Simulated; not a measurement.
# AlP: single point with CAM-B3LYP+D3(BJ)-ATM

Crystal: AlP.

```
P Al
1.0
     0.00000    2.85548    2.85548
     2.85548    0.00000    2.85548
     2.85548    2.85548    0.00000
P Al
1 1
Cartesian
  4.2832 4.2832 4.2832
  0.0000 0.0000 0.0000
```

The cell isn't the ideal one: volume scaled by 1.15.

```json
{
  "Program": "unnamed code",
  "Task": "single point",
  "Functional": "CAM-B3LYP",
  "Dispersion": "D3(BJ)-ATM",
  "Potentials or basis": "built-in PAW",
  "Cutoff": "420 eV (not typed: the program's choice for these potentials)",
  "k mesh": "5 × 5 × 5",
  "Occupations": "fermi-dirac, width 0.15 eV",
  "Spin": "collinear spin, program default start"
}
```

The pressure is -11.5 GPa, the band gap on the k mesh is 5.47 eV, indirect (least direct gap 5.71 eV) and the net moment is 0.00 μB per cell. The absolute moment is 0.00 μB per cell.

Levels at points of the mesh, in eV from the valence-band top:
Spin up:
```tsv
k point	band 2	band 3	band 4	band 5	band 6	band 7
(0.00, 0.00, 0.00)	0.00	0.00	0.00	5.71	8.16	8.16
```
Spin down:
```
           k point  band 1  band 2  band 3  band 4  band 5  band 6  band 7  band 8
(0.00, 0.00, 0.00)  -12.89    0.00    0.00    0.00    5.71    8.16    8.16    8.16
```

It took 25 s on 1 thread of Arm Neoverse V1, with other jobs on the host, peak memory 0.75 GiB.

Caveat: odd divisions of the mesh miss points on the zone boundary, where band edges often lie, so the gap on the mesh can be too wide; the PAW data sets come from PBE, with cores solved anew for the run's functional, which leaves a small shift of forces and pressure; the thresholds are loose for stress. A k mesh can miss the band edges.
